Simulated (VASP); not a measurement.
# MgTe (P6_3/mmc) in VASP: a series of runs

Runs on MgTe. Level: PBEsol. Tasks: single point.

Program: VASP 6.6.1. These are calculated values, not measurements. Logs are shortened: lines on timing, memory, paths and dates and some standing lists are left out, and cuts for length are marked.

## (1) Starting point

The structure is hexagonal, space group P6_3/mmc (No. 194). Conventional cell: a = 4.214 Å, b = 4.214 Å, c = 6.862 Å, α = 90.00°, β = 90.00°, γ = 120.00°. Mg (site symmetry -3m) is surrounded by 6 Te at 2.98 Å. Te (site symmetry -6m2) has 6 Mg at 2.98 Å as nearest neighbours.

The cell comes from a database or a generator and needn't be the stable form of this composition.

## (2) Single point, PBEsol

Input file INCAR:

```
  PREC = Accurate
  ENCUT = 520
  EDIFF = 1E-6
  ISMEAR = 0
  SIGMA = 0.01
  LREAL = F
  LASPH = T
  NELM = 100
  ALGO = Fast
  ISIF = 2
  LWAVE = F
  LCHARG = T
  GGA = PS
  LELF = T
  LVHAR = T
  NBANDS = 16
```

Input file KPOINTS:

```
regular mesh
0
Gamma
  4 4 3
```

Input file POSCAR:

```
MgTe
1.0
    4.2142942200      0.0000000000      0.0000000000
   -2.1071471100      3.6496858500      0.0000000000
    0.0000000000      0.0000000000      6.8621117800
Mg Te
2 2
Direct
    0.0000000000      0.0000000000      0.5000000000
    0.0000000000      0.0000000000      0.0000000000
    0.3333333333      0.6666666667      0.2500000000
    0.6666666667      0.3333333333      0.7500000000
```

Potentials or basis: VASP PAW PBE potentials, release 64 (Mg, Te).

Run with:

```sh
$ cat potpaw_PBE.64/Mg/POTCAR potpaw_PBE.64/Te/POTCAR > POTCAR
$ mpirun -np 1 vasp_std > vasp.out
```

OUTCAR:

```text
PREC = Accurate
   ENCUT = 520
   EDIFF = 1E-6
   ISMEAR = 0
   LREAL = F
   LASPH = T
   NELM = 100
   ISIF = 2
   GGA = PS

 ion  position               nearest neighbor table
   1  0.000  0.000  0.500-   3 2.98   4 2.98   4 2.98   3 2.98   4 2.98   3 2.98   2 3.43   2 3.43

   2  0.000  0.000  0.000-   3 2.98   4 2.98   4 2.98   3 2.98   4 2.98   3 2.98   1 3.43   1 3.43

   3  0.333  0.667  0.250-   1 2.98   2 2.98   1 2.98   2 2.98   1 2.98   2 2.98
   4  0.667  0.333  0.750-   1 2.98   2 2.98   1 2.98   2 2.98   1 2.98   2 2.98

  LATTYP: Found a hexagonal cell.
 ALAT       =     4.2142942200
 C/A-ratio  =     1.6282944241

  Lattice vectors:

 A1 = (   4.2142942200,   0.0000000000,   0.0000000000)
 A2 = (  -2.1071471100,   3.6496858500,   0.0000000000)
 A3 = (   0.0000000000,   0.0000000000,   6.8621117800)

Analysis of symmetry for initial positions (statically):
=====================================================================
 Subroutine PRICEL returns:
 Original cell was already a primitive cell.

 Routine SETGRP: Setting up the symmetry group for a
 hexagonal supercell.

 Subroutine GETGRP returns: Found 24 space group operations
 (whereof 12 operations were pure point group operations)
 out of a pool of 24 trial point group operations.

The static configuration has the point symmetry D_3d.
 The point group associated with its full space group is D_6h.

Analysis of symmetry for dynamics (positions and initial velocities):
=====================================================================
 Subroutine PRICEL returns:
 Original cell was already a primitive cell.

 Routine SETGRP: Setting up the symmetry group for a
 hexagonal supercell.

 Subroutine GETGRP returns: Found 24 space group operations
 (whereof 12 operations were pure point group operations)
 out of a pool of 24 trial point group operations.

The dynamic configuration has the point symmetry D_3d.
 The point group associated with its full space group is D_6h.

 Subroutine INISYM returns: Found 24 space group operations
 (whereof 12 operations are pure point group operations),
 and found     1 'primitive' translations

----------------------------------------------------------------------------------------

                                     Primitive cell

  volume of cell :     105.5451

  direct lattice vectors                    reciprocal lattice vectors
     4.214294220  0.000000000  0.000000000     0.237287657  0.136998093  0.000000000
    -2.107147110  3.649685850  0.000000000     0.000000000  0.273996185  0.000000000
     0.000000000  0.000000000  6.862111780     0.000000000  0.000000000  0.145727734

  length of vectors
     4.214294220  4.214294217  6.862111780     0.273996185  0.273996185  0.145727734

  position of ions in fractional coordinates (direct lattice)
     0.000000000  0.000000000  0.500000000
     0.000000000  0.000000000  0.000000000
     0.333333333  0.666666667  0.250000000
     0.666666667  0.333333333  0.750000000

  ion indices of the primitive-cell ions
   primitive index   ion index
                 1           1
                 2           2
                 3           3
                 4           4

----------------------------------------------------------------------------------------

 KPOINTS: regular mesh

Automatic generation of k-mesh.
 Grid dimensions read from file:
 generate k-points for:    4    4    3

 Generating k-lattice:

  Cartesian coordinates                     Fractional coordinates (reciprocal lattice)
     0.059321914  0.034249523  0.000000000     0.250000000 -0.000000000  0.000000000
     0.000000000  0.068499046  0.000000000     0.000000000  0.250000000  0.000000000
     0.000000000  0.000000000  0.048575911     0.000000000  0.000000000  0.333333333

  Length of vectors
     0.068499046  0.068499046  0.048575911

  Shift w.r.t. Gamma in fractional coordinates (k-lattice)
     0.000000000  0.000000000  0.000000000

 Subroutine IBZKPT returns following result:
 ===========================================

 Found      8 irreducible k-points:

 Following reciprocal coordinates:
            Coordinates               Weight
  0.000000  0.000000  0.000000      1.000000
  0.250000 -0.000000  0.000000      6.000000
  0.500000 -0.000000  0.000000      3.000000
  0.250000  0.250000  0.000000      6.000000
  0.000000  0.000000  0.333333      2.000000
  0.250000 -0.000000  0.333333     12.000000
  0.500000 -0.000000  0.333333      6.000000
  0.250000  0.250000  0.333333     12.000000
   k-points           NKPTS =      8   k-points in BZ     NKDIM =      8   number of bands    NBANDS=     16
   number of dos      NEDOS =    301   number of ions     NIONS =      4
   total plane-waves  NPLWV =  55296
   dimension x,y,z NGX =    32 NGY =   32 NGZ =   54
   dimension x,y,z NGXF=    64 NGYF=   64 NGZF=  108
   ions per type =               2   2
   NGX,Y,Z   is equivalent  to a cutoff of  12.62, 12.62, 13.08 a.u.
   NGXF,Y,Z  is equivalent  to a cutoff of  25.25, 25.25, 26.16 a.u.
 SYSTEM =  unknown system
   PREC   = accura    normal or accurate (medium, high low for compatibility)
   ISTART =      0    job   : 0-new  1-cont  2-samecut
   ICHARG =      2    charge: 1-file 2-atom 10-const
   ISPIN  =      1    spin polarized calculation?
   LNONCOLLINEAR =      F non collinear calculations
   LSORBIT =      F    spin-orbit coupling
   LASPH  =      T    aspherical Exc in radial PAW
   ENCUT  =  520.0 eV  38.22 Ry    6.18 a.u.   7.84  7.84 12.76*2*pi/ulx,y,z
   NELM   =    100;   NELMIN=  2; NELMDL= -5     # of ELM steps
   EDIFF  = 0.1E-05   stopping-criterion for ELM
   LREAL  =      F    real-space projection
   EDIFFG = 0.1E-04   stopping-criterion for IOM
   NSW    =      0    number of steps for IOM
   IBRION =     -1    ionic relax: 0-MD 1-quasi-New 2-CG
   NFREE  =      0    steps in history (QN), initial steepest desc. (CG)
   ISIF   =      2    stress and relaxation
   ISYM   =      2    0-nonsym 1-usesym 2-fastsym
   POTIM  = 0.5000    time-step for ionic-motion
   TEBEG  =    0.0;   TEEND  =   0.0 temperature during run
   PSTRESS=    0.0 pullay stress
   NELECT =      16.0000    total number of electrons
   NUPDOWN=      -1.0000    fix difference up-down
   EMIN   =  10.00;   EMAX   =-10.00  energy-range for DOS
   EFERMI =   0.00;   METHOD = LEGACY
   ISMEAR =     0;   SIGMA  =   0.01  broadening in eV -4-tet -1-fermi 0-gaus
   EFERMI_NEDOS =   21; number of points for ismear=-14 and -15
   IALGO  =     68    algorithm
   IMIX   =      4    mixing-type and parameters
     AMIX     =   0.40;   BMIX     =  1.00
     AMIX_MAG =   1.60;   BMIX_MAG =  1.00
  volume/ion in A,a.u.               =      26.39       178.06
  Fermi-wavevector in a.u.,A,eV,Ry     =   0.872909  1.649558 10.367224  0.761969
  Thomas-Fermi vector in A             =   1.992225
   LORBIT       =      0    0 simple, 1 ext, 2 COOP (PROOUT), +10 PAW based schemes
   GGA     = PS    functional components
   LHFCALC =     F    Hartree Fock is set to
   AEXX    =    0.0000 exact exchange contribution
   IVDW    =     0    specifies the selected vdW correction
   LEPSILON=     F    determine dielectric tensor
   LRPA    =     F    only Hartree local field effects (RPA)
 non-spin polarized calculation
 RMM-DIIS sequential band-by-band and
 Gauss-broadening in eV      SIGMA  =   0.01
  energy-cutoff  :      520.00
  volume of cell :      105.55
 maximum number of plane-waves:      2864
 NGX is ok and might be reduce to    32
   NGX = 15   NGY = 15   NGZ = 25

 number of electron      16.0000000 magnetization

 Free energy of the ion-electron system (eV)
  ---------------------------------------------------
  ext. energy  EPLUGINS =         0.00000000
  ---------------------------------------------------
  free energy    TOTEN  =       -13.75635052 eV

  energy without entropy =      -13.75635052  energy(sigma->0) =      -13.75635052

 E-fermi :   4.5352     XC(G=0):  -9.1616

 val. band max:        4.4827364469   @ k =   0.0000   0.0000   0.0000
 cond. band min:       5.8921161648   @ k =   0.2500   0.2500   0.0000
 fundamental gap:      1.4093797179
 Fermi energy:         4.5352159083

 k-point     1 :       0.0000    0.0000    0.0000
  band No.  band energies     occupation
      1      -7.0103      2.00000
      2      -5.8799      2.00000
      3      -0.4176      2.00000
      4       3.9039      2.00000
      5       3.9039      2.00000
      6       4.3312      2.00000
      7       4.3312      2.00000
      8       4.4827      2.00000
      9       6.2698      0.00000
     10       7.3545      0.00000
     11       9.5370      0.00000
     12       9.7532      0.00000
     13       9.7532      0.00000
     14      10.8071      0.00000
     15      10.8071      0.00000
     16      10.9889      0.00000

 k-point     2 :       0.2500   -0.0000    0.0000
  band No.  band energies     occupation
      1      -6.5775      2.00000
      2      -5.6607      2.00000
      3       0.2149      2.00000
      4       1.3700      2.00000
      5       2.2271      2.00000
      6       3.0794      2.00000
      7       4.0164      2.00000
      8       4.2013      2.00000
      9       7.4890      0.00000
     10       7.9059      0.00000
     11       7.9778      0.00000
     12       9.4448      0.00000
     13       9.7770      0.00000
     14      10.7189      0.00000
     15      10.8040      0.00000
     16      11.2195      0.00000

 k-point     3 :       0.5000   -0.0000    0.0000
  band No.  band energies     occupation
      1      -5.8848      2.00000
      2      -5.5628      2.00000
      3      -0.1692      2.00000
      4       0.9055      2.00000
      5       1.5656      2.00000
      6       2.5553      2.00000
      7       2.5895      2.00000
      8       3.9003      2.00000
      9       6.6873      0.00000
     10       6.8722      0.00000
     11       7.6776      0.00000
     12       8.8506      0.00000
     13      11.0046      0.00000
     14      11.8331      0.00000
     15      11.9829      0.00000
     16      12.4326      0.00000

 k-point     4 :       0.2500    0.2500    0.0000
  band No.  band energies     occupation
      1      -5.9438      2.00000
      2      -5.5064      2.00000
      3       0.1587      2.00000
      4       1.1497      2.00000
      5       1.3580      2.00000
      6       2.2339      2.00000
      7       2.5132      2.00000
      8       3.0716      2.00000
      9       5.8921      0.00000
     10       9.1281      0.00000
     11       9.5806      0.00000
     12      10.0265      0.00000
     13      10.1484      0.00000
     14      10.6140      0.00000
     15      11.4343      0.00000
     16      12.8338      0.00000

 k-point     5 :       0.0000    0.0000    0.3333
  band No.  band energies     occupation
      1      -6.7854      2.00000
      2      -6.2364      2.00000
      3       0.5024      2.00000
      4       2.6343      2.00000
      5       4.0165      2.00000
      6       4.0165      2.00000
      7       4.2324      2.00000
      8       4.2324      2.00000
      9       7.1696      0.00000
     10       7.4067      0.00000
     11       9.4109      0.00000
     12       9.4109      0.00000
     13       9.6833      0.00000
     14       9.6833      0.00000
     15      10.3596      0.00000
     16      11.0918      0.00000

 k-point     6 :       0.2500   -0.0000    0.3333
  band No.  band energies     occupation
      1      -6.3850      2.00000
      2      -5.9343      2.00000
      3       0.6611      2.00000
      4       1.4243      2.00000
      5       2.1815      2.00000
      6       3.3051      2.00000
      7       3.4330      2.00000
      8       3.8512      2.00000
      9       6.9833      0.00000
     10       7.7652      0.00000
     11       8.8335      0.00000
     12       9.6322      0.00000
     13      10.0710      0.00000
     14      10.9533      0.00000
     15      11.1742      0.00000
     16      11.3734      0.00000

 k-point     7 :       0.5000   -0.0000    0.3333
  band No.  band energies     occupation
      1      -5.8006      2.00000
      2      -5.6383      2.00000
      3      -0.2413      2.00000
      4       0.2039      2.00000
      5       2.3595      2.00000
      6       2.8412      2.00000
      7       3.2422      2.00000
      8       3.4710      2.00000
      9       5.9965      0.00000
     10       7.0284      0.00000
     11       8.2228      0.00000
     12       8.5644      0.00000
     13       9.8693      0.00000
     14      10.6719      0.00000
     15      12.1831      0.00000
     16      12.9675      0.00000

 k-point     8 :       0.2500    0.2500    0.3333
  band No.  band energies     occupation
      1      -5.8371      2.00000
      2      -5.6180      2.00000
      3       0.2892      2.00000
      4       0.5109      2.00000
      5       1.6420      2.00000
      6       1.8300      2.00000
      7       2.8739      2.00000
      8       3.7837      2.00000
      9       6.9610      0.00000
     10       7.7062      0.00000
     11       9.0813      0.00000
     12       9.2611      0.00000
     13      10.2345      0.00000
     14      10.4481      0.00000
     15      10.6191      0.00000
     16      11.6983      0.00000

------------------------ aborting loop because EDIFF is reached ----------------------------------------

  FORCE on cell =-STRESS in cart. coord.  units (eV):
  Direction    XX          YY          ZZ          XY          YZ          ZX
  --------------------------------------------------------------------------------------
  -------------------------------------------------------------------------------------
  Total       -0.4504655     -0.4504655     -0.8531195     -0.0000000     -0.0000000      0.0000000
  in kB       -6.8380765     -6.8380765    -12.9503745     -0.0000000     -0.0000000      0.0000000
  external PRESSURE =      -8.8755091 kB  Pullay stress =       0.0000000 kB

 VOLUME and BASIS-vectors are now :
 -----------------------------------------------------------------------------
  energy-cutoff  :      520.00
  volume of cell :      105.55
      direct lattice vectors                 reciprocal lattice vectors
     4.214294220  0.000000000  0.000000000     0.237287657  0.136998093  0.000000000
    -2.107147110  3.649685850  0.000000000     0.000000000  0.273996185  0.000000000
     0.000000000  0.000000000  6.862111780     0.000000000  0.000000000  0.145727734

 POSITION                                       TOTAL-FORCE (eV/Angst)
 -----------------------------------------------------------------------------------
      0.00000      0.00000      3.43106         0.000000      0.000000      0.000000
      0.00000      0.00000      0.00000         0.000000      0.000000      0.000000
     -0.00000      2.43312      1.71553         0.000000     -0.000000      0.000000
      2.10715      1.21656      5.14658        -0.000000      0.000000     -0.000000
 -----------------------------------------------------------------------------------
    total drift:                                0.000000     -0.000000      0.000000

  FREE ENERGIE OF THE ION-ELECTRON SYSTEM (eV)
  ---------------------------------------------------
  free  energy   TOTEN  =       -13.7563505153 eV

  energy  without entropy=      -13.7563505153  energy(sigma->0) =      -13.75635052
```

Wall time 13 s (1 thread of Intel Xeon Platinum 8488C (Sapphire Rapids), shared host); peak memory 0.21 GiB.

What came out:

| Item | Value |
| --- | --- |
| Free energy | -13.7564 eV |
| Pressure | -0.9 GPa |
| Band gap on the k mesh | 1.41 eV, indirect (least direct gap 1.79 eV) |

Caveat: the k mesh is coarse (spacing up to 0.43 Å⁻¹), so the values aren't converged; the PAW data sets were made with another functional, which shifts forces and pressure a little; spin-orbit coupling is left out, which moves the levels of the heavy elements; an odd mesh through Γ misses points on the zone boundary, where band edges often lie. Expect the measured gap to be larger: semilocal functionals such as PBEsol lack the derivative discontinuity.

(Part 1 of 2 ends here.)
